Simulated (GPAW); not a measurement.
The system is Sn.

```xyz
1
Lattice="-1.8947 1.8947 1.8947 1.8947 -1.8947 1.8947 1.8947 1.8947 -1.8947" Properties=species:S:1:pos:R:3 pbc="T T T"
Sn    0.0000    0.0000    0.0000
```

This isn't the form of Sn at room conditions, which is tetragonal (white tin).

```yaml
Program: GPAW 26.7.0
Task: relaxation of cell and atoms
Functional: PBEsol
Dispersion: D3
Potentials_or_basis: PAW data sets generated in the run's folder for this functional
Cutoff: 600 eV
Basis: pw
k_mesh: 10 × 10 × 10
Occupations: fermi-dirac, width 0.05 eV
Spin: no spin polarisation
```

At the start: pressure -3.5 GPa; volume 27.20 Å³/atom.

Task: Where does the relaxation end?

Result: Over 4 steps the energy falls by 23.4 meV/atom and the volume is 25.27 Å³/atom (-7.1 %); space group Im-3m (No. 229, to 0.05 Å).

Step by step:
```tsv
step	energy change (eV)	largest force (eV/Å)	pressure (GPa)	volume (Å³)
1	0.0000	0.0000	-3.47	27.20
2	-0.0127	0.0000	-2.46	26.53
3	-0.0233	0.0000	0.41	25.08
4	-0.0234	0.0000	-0.04	25.27
```

Final structure:
```cif
data_structure
_symmetry_space_group_name_H-M 'P 1'
_symmetry_Int_Tables_number 1
_cell_length_a 3.2019
_cell_length_b 3.2019
_cell_length_c 3.2019
_cell_angle_alpha 109.471
_cell_angle_beta 109.471
_cell_angle_gamma 109.471
_cell_volume 25.27
loop_
_atom_site_label
_atom_site_type_symbol
_atom_site_fract_x
_atom_site_fract_y
_atom_site_fract_z
_atom_site_occupancy
Sn1 Sn 0.00000 0.00000 0.00000 1
```

Caveat: the real-space grid changes only in steps as the cell moves; pairwise dispersion overbinds metals, which lowers pressure and volume.

Time and hardware: the PBEsol+D3 cell relaxation behind this took 21 s on one thread of Intel Xeon 6975P-C (Granite Rapids). The host was shared, so the time is rough.
